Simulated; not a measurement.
Runs of the program on Ti3AlC. The structure is cubic, space group Pm-3m (No. 221). Conventional cell: a = 4.170 Å, b = 4.170 Å, c = 4.170 Å, α = 90.00°, β = 90.00°, γ = 90.00°. Ti (site symmetry 4/mmm) has 2 C at 2.08 Å as nearest neighbours. Al (site symmetry m-3m) is surrounded by 12 Ti at 2.95 Å. Around C (site symmetry m-3m) lie 6 Ti at 2.08 Å. The cell comes from a database or a generator and needn't be the stable form of this composition.

```csv
task,level,cell,points for each segment of the path,gap on the mesh (eV),pressure (GPa),relaxed volume (Å³/atom)
relaxation of cell and atoms,PBE,relaxed,-,none,0.0,(a)
relaxation of cell and atoms,PBEsol,relaxed,-,none,0.0,14.20
relaxation of cell and atoms,PBE+D4,relaxed,-,none,0.0,14.33
relaxation of cell and atoms,revPBE,relaxed,-,none,0.0,14.82
relaxation of cell and atoms,PBE+D3(BJ),relaxed,-,none,0.0,(b)
band structure,PBE,as given,14,none,1.0,-
relaxation of cell and atoms,BLYP,relaxed,-,none,0.0,15.03
```

Alike in all rows: potentials or basis built-in PAW; no spin polarisation; k mesh 5 × 5 × 5; cutoff (eV) 420; smearing fermi-dirac 0.05 eV.

Problem. Estimate the missing entries.

Solution. (a) 14.60; (b) 14.10.

Caveats: the plane-wave basis is chosen anew once the cell has moved, so the energies of steps on either side of that aren't comparable (some runs); the PAW data sets come from PBE, with cores solved anew for the run's functional, which leaves a small shift of forces and pressure (some runs); pairwise dispersion overbinds metals, which lowers pressure and volume (some runs).

A gap of «none» marks a metal or a gap under the smearing width.

Wall times with 5 atoms in the input: PBE band structure, 3 s; PBE+D3(BJ) cell relaxation, 3.6 s; revPBE cell relaxation, 3.7 s; PBE cell relaxation, 3.8 s; PBEsol cell relaxation, 3.8 s; BLYP cell relaxation, 3.9 s; PBE+D4 cell relaxation, 4.3 s. They ran on 2 threads of Arm Neoverse V2. This isn't a like-for-like benchmark. The hosts were shared, so the times are rough. The program was a development build.
